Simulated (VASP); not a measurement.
# Ca4Sb2O (I4/mmm) in VASP: notebook, part 2 of 2

VASP 6.6.1. Earlier steps stand in the parts before.

## (3) Single point, RPBE

Contents of INCAR:

```
SYSTEM = Ca4Sb2O
  PREC = Accurate
  ENCUT = 520
  EDIFF = 1E-6
  ISMEAR = -1
  SIGMA = 0.1
  LREAL = .False.
  LASPH = .True.
  NELM = 80
  ALGO = Normal
  ISIF = 2
  LWAVE = .False.
  LCHARG = .True.
  GGA = RP
  LELF = .True.
  LVHAR = .True.
  NBANDS = 37
```

Contents of KPOINTS:

```
Automatic mesh
0
Gamma
  4 4 4
  0 0 0
```

Contents of POSCAR:

```
Ca4Sb2O
1.0
    0.0000000000      4.6769410000      0.0000000000
    4.6769410000      0.0000000000      0.0000000000
    2.3384710000      2.3384710000     -8.1708970000
Ca O Sb
4 1 2
Direct
    0.5000000000      0.0000000000      0.0000000000
    0.0000000000      0.5000000000      0.0000000000
    0.3332000000      0.3332000000      0.3336000000
    0.6668000000      0.6668000000      0.6664000000
    0.5000000000      0.5000000000      0.0000000000
    0.1387000000      0.1387000000      0.7226000000
    0.8613000000      0.8613000000      0.2774000000
```

Potentials or basis: VASP PAW PBE potentials, release 64 (Ca_sv, O, Sb).

The run is started by

```console
> cat potpaw_PBE.64/Ca_sv/POTCAR potpaw_PBE.64/O/POTCAR potpaw_PBE.64/Sb/POTCAR > POTCAR
> mpirun -np 1 vasp_std > vasp.out
```

OUTCAR:

```text
SYSTEM = Ca4Sb2O
   PREC = Accurate
   ENCUT = 520
   EDIFF = 1E-6
   ISMEAR = -1
   LREAL = .False.
   LASPH = .True.
   NELM = 80
   ISIF = 2
   GGA = RP

 ion  position               nearest neighbor table
   1  0.500  0.000  0.000-   5 2.34   5 2.34   6 3.26   7 3.26   6 3.26   7 3.26
   2  0.000  0.500  0.000-   5 2.34   5 2.34   7 3.26   6 3.26   6 3.26   7 3.26
   3  0.333  0.333  0.334-   6 3.18   7 3.34   7 3.34   7 3.34   7 3.34
   4  0.667  0.667  0.666-   7 3.18   6 3.34   6 3.34   6 3.34   6 3.34
   5  0.500  0.500  0.000-   1 2.34   2 2.34   1 2.34   2 2.34
   6  0.139  0.139  0.723-   3 3.18   2 3.26   1 3.26   2 3.26   1 3.26   4 3.34   4 3.34   4 3.34
                             4 3.34
   7  0.861  0.861  0.277-   4 3.18   2 3.26   1 3.26   2 3.26   1 3.26   3 3.34   3 3.34   3 3.34
                             3 3.34

  LATTYP: Found a body centered tetragonal cell.
 ALAT       =     4.6769410000
 C/A-ratio  =     3.4941201952

  Lattice vectors:

 A1 = (  -2.3384710000,   2.3384700000,   8.1708970000)
 A2 = (   2.3384700000,  -2.3384710000,   8.1708970000)
 A3 = (   2.3384710000,   2.3384710000,  -8.1708970000)

Analysis of symmetry for initial positions (statically):
=====================================================================
 Subroutine PRICEL returns:
 Original cell was already a primitive cell.

 Routine SETGRP: Setting up the symmetry group for a
 body centered tetragonal supercell.

 Subroutine GETGRP returns: Found 16 space group operations
 (whereof 16 operations were pure point group operations)
 out of a pool of 16 trial point group operations.

The static configuration has the point symmetry D_4h.

Analysis of symmetry for dynamics (positions and initial velocities):
=====================================================================
 Subroutine PRICEL returns:
 Original cell was already a primitive cell.

 Routine SETGRP: Setting up the symmetry group for a
 body centered tetragonal supercell.

[... 126 lines left out ...]
   LORBIT       =      0    0 simple, 1 ext, 2 COOP (PROOUT), +10 PAW based schemes
   GGA     = RP    functional components
   LHFCALC =     F    Hartree Fock is set to
   AEXX    =    0.0000 exact exchange contribution
   IVDW    =     0    specifies the selected vdW correction
   LEPSILON=     F    determine dielectric tensor
   LRPA    =     F    only Hartree local field effects (RPA)
 non-spin polarized calculation
  energy-cutoff  :      520.00
  volume of cell :      178.73
 maximum number of plane-waves:      4858
 NGX is ok and might be reduce to    36
   NGX = 17   NGY = 17   NGZ = 33

 number of electron      55.9999996 magnetization

 Free energy of the ion-electron system (eV)
  ---------------------------------------------------
  ext. energy  EPLUGINS =         0.00000000
  ---------------------------------------------------
  free energy    TOTEN  =       -30.11006013 eV

  energy without entropy =      -30.10918839  energy(sigma->0) =      -30.10962426

 E-fermi :   4.8825     XC(G=0):  -9.0941

 val. band max:        4.3604207373   @ k =   0.0000   0.0000   0.0000
 cond. band min:       5.3146360168   @ k =   0.0000   0.0000   0.5000
 fundamental gap:      0.9542152795
 Fermi energy:         4.8825403418

 k-point     1 :       0.0000    0.0000    0.0000
  band No.  band energies     occupation
      1     -36.8419      2.00000
      2     -36.8390      2.00000
      3     -36.0726      2.00000
      4     -35.9905      2.00000
      5     -17.8161      2.00000
      6     -17.7981      2.00000
[... 509 lines left out ...]
     36       7.4508      0.00000
     37       8.0236      0.00000

------------------------ aborting loop because EDIFF is reached ----------------------------------------

  FORCE on cell =-STRESS in cart. coord.  units (eV):
  Direction    XX          YY          ZZ          XY          YZ          ZX
  --------------------------------------------------------------------------------------
  -------------------------------------------------------------------------------------
  Total        3.3352648      3.3352648      2.8229023      0.0000000     -0.0000002     -0.0000002
  in kB       29.8983608     29.8983608     25.3053832      0.0000000     -0.0000015     -0.0000015
  external PRESSURE =      28.3673682 kB  Pullay stress =       0.0000000 kB

 VOLUME and BASIS-vectors are now :
 -----------------------------------------------------------------------------
  energy-cutoff  :      520.00
  volume of cell :      178.73
      direct lattice vectors                 reciprocal lattice vectors
     0.000000000  4.676941000  0.000000000     0.000000000  0.213814970  0.061192805
     4.676941000  0.000000000  0.000000000     0.213814970  0.000000000  0.061192805
     2.338471000  2.338471000 -8.170897000     0.000000000  0.000000000 -0.122385584

 POSITION                                       TOTAL-FORCE (eV/Angst)
 -----------------------------------------------------------------------------------
      0.00000      2.33847      0.00000         0.000000      0.000000      0.000000
      2.33847      0.00000      0.00000         0.000000      0.000000      0.000000
      2.33847      2.33847     -2.72581        -0.000000     -0.000000      0.003483
      4.67694      4.67694     -5.44509         0.000000      0.000000     -0.003483
      2.33847      2.33847      0.00000         0.000000      0.000000      0.000000
      2.33847      2.33847     -5.90429        -0.000000     -0.000000      0.142528
      4.67694      4.67694     -2.26661         0.000000      0.000000     -0.142528
 -----------------------------------------------------------------------------------
    total drift:                                0.000000      0.000000     -0.000000

  FREE ENERGIE OF THE ION-ELECTRON SYSTEM (eV)
  ---------------------------------------------------
  free  energy   TOTEN  =       -30.1100601287 eV

  energy  without entropy=      -30.1091883882  energy(sigma->0) =      -30.10962426
```

OSZICAR:

```text
N       E                     dE             d eps       ncg     rms          rms(c)
DAV:   1     0.563750695277E+03    0.56375E+03   -0.26348E+04   962   0.140E+03
DAV:   2     0.142911215659E+02   -0.54946E+03   -0.53944E+03  1081   0.414E+02
DAV:   3    -0.299377839755E+02   -0.44229E+02   -0.43963E+02  1500   0.980E+01
DAV:   4    -0.327533272283E+02   -0.28155E+01   -0.28063E+01  1588   0.235E+01
DAV:   5    -0.329293414284E+02   -0.17601E+00   -0.17598E+00  1463   0.462E+00    0.116E+01
DAV:   6    -0.301215558386E+02    0.28078E+01   -0.14471E+01  1343   0.150E+01    0.583E+00
DAV:   7    -0.301096498974E+02    0.11906E-01   -0.17360E+00  1300   0.600E+00    0.340E+00
DAV:   8    -0.301117389671E+02   -0.20891E-02   -0.41054E-01  1343   0.321E+00    0.870E-01
DAV:   9    -0.301116790100E+02    0.59957E-04   -0.19927E-01  1452   0.164E+00    0.520E-01
DAV:  10    -0.301093145324E+02    0.23645E-02   -0.53913E-02  1252   0.826E-01    0.159E-01
DAV:  11    -0.301098186209E+02   -0.50409E-03   -0.63469E-03  1188   0.336E-01    0.632E-02
DAV:  12    -0.301100801136E+02   -0.26149E-03   -0.99650E-04  1319   0.129E-01    0.440E-02
DAV:  13    -0.301100574652E+02    0.22648E-04   -0.31865E-04  1404   0.668E-02    0.984E-03
DAV:  14    -0.301100602462E+02   -0.27810E-05   -0.36931E-05  1140   0.246E-02    0.396E-03
DAV:  15    -0.301100601287E+02    0.11748E-06   -0.26296E-06  1071   0.649E-03
   1 F= -.30110060E+02 E0= -.30109624E+02  d E =-.871741E-03
```

stdout:

```text
POSCAR found type information on POSCAR CaO Sb
 POSCAR found :  3 types and       7 ions
 scaLAPACK will be used
 -----------------------------------------------------------------------------
|                                                                             |
|                                                                             |
|     You enforced a specific xc type in the INCAR file but a different       |
|     I HOPE YOU KNOW WHAT YOU ARE DOING!                                     |
|                                                                             |
 -----------------------------------------------------------------------------

 LDA part: xc-table for (Slater+PW92), standard interpolation
 POSCAR, INCAR and KPOINTS ok, starting setup
 FFT: planning ... GRIDC
 FFT: planning ... GRID_SOFT
 FFT: planning ... GRID
 WAVECAR not read
 entering main loop
```

Run time: 69 s. Hardware: 1 thread of Intel Xeon 6975P-C (Granite Rapids), shared host; peak memory 0.33 GiB.

Results:

| Property | Result |
| --- | --- |
| Free energy | -30.1101 eV |
| Pressure | 2.8 GPa |
| Largest force | 0.143 eV/Å |
| Band gap on the k mesh | 0.95 eV, indirect (least direct gap 1.21 eV) |

Forces on the atoms (eV/Å):
```
Ca   0.000  0.000  0.000
Ca   0.000  0.000  0.000
Ca   0.000  0.000  0.003
Ca   0.000  0.000 -0.003
O    0.000  0.000  0.000
Sb   0.000  0.000  0.143
Sb   0.000  0.000 -0.143
```

Levels at points of the mesh, in eV from the valence-band top:
| k point | band 25 | band 26 | band 27 | band 28 | band 29 | band 30 | band 31 | band 32 |
| --- | --- | --- | --- | --- | --- | --- | --- | --- |
| (0.00, 0.00, 0.00) | -0.81 | -0.06 | 0.00 | 0.00 | 1.36 | 1.57 | 1.72 | 1.94 |
| (0.50, 0.00, 0.00) | -1.59 | -1.02 | -0.86 | -0.73 | 2.03 | 2.43 | 2.57 | 3.17 |
| (0.50, 0.50, 0.00) | -1.81 | -1.47 | -1.45 | -1.05 | 1.43 | 1.79 | 2.61 | 2.63 |
| (0.00, 0.00, 0.50) | -0.69 | -0.69 | -0.27 | -0.27 | 0.95 | 1.44 | 1.99 | 2.25 |

Caveat: the PAW data sets were made with another functional, which shifts forces and pressure a little; spin-orbit coupling is left out, which moves the levels of the heavy elements. A k mesh can miss the band edges.

## (4) Single point, PBE

Contents of INCAR:

```
SYSTEM = Ca4Sb2O
PREC = Accurate ; ENCUT = 520
EDIFF = 1E-6 ; ISMEAR = -1
SIGMA = 0.1 ; LREAL = .False.
LASPH = .True. ; NELM = 100
ALGO = Fast ; ISIF = 2
LWAVE = .False. ; LCHARG = .False.
GGA = PE ; NBANDS = 37
```

Contents of KPOINTS:

```
regular mesh
0
Gamma
  4 4 4
  0 0 0
```

POSCAR is that of step 3.

The run is started by

```console
> cat potpaw_PBE.64/Ca_sv/POTCAR potpaw_PBE.64/O/POTCAR potpaw_PBE.64/Sb/POTCAR > POTCAR
> mpirun -np 1 vasp_std > vasp.out
```

Run time: 2 min. Hardware: 1 thread of Intel Xeon 6975P-C (Granite Rapids), shared host; peak memory 0.33 GiB.

The run converged. Its results:

| Property | Result |
| --- | --- |
| Free energy | -32.3279 eV |
| Pressure | 0.9 GPa |
| Largest force | 0.097 eV/Å |
| Band gap on the k mesh | 0.90 eV, indirect (least direct gap 1.16 eV) |

Forces on the atoms (eV/Å):
```
Ca   0.000  0.000  0.000
Ca   0.000  0.000  0.000
Ca   0.000  0.000  0.060
Ca   0.000  0.000 -0.060
O    0.000  0.000  0.000
Sb   0.000  0.000  0.097
Sb   0.000  0.000 -0.097
```

Stress tensor (GPa, compression positive):
```
1.06 0.00 0.00
0.00 1.06 0.00
0.00 0.00 0.68
```

Levels at points of the mesh, in eV from the valence-band top:
```tsv
k point	band 25	band 26	band 27	band 28	band 29	band 30	band 31	band 32
(0.00, 0.00, 0.00)	-0.82	-0.06	0.00	0.00	1.31	1.52	1.67	1.86
(0.50, 0.00, 0.00)	-1.60	-1.03	-0.87	-0.74	1.98	2.35	2.50	3.11
(0.50, 0.50, 0.00)	-1.82	-1.47	-1.46	-1.06	1.37	1.72	2.54	2.54
(0.00, 0.00, 0.50)	-0.71	-0.71	-0.27	-0.27	0.90	1.37	1.90	2.20
```

Caveat: spin-orbit coupling is left out, which moves the levels of the heavy elements.
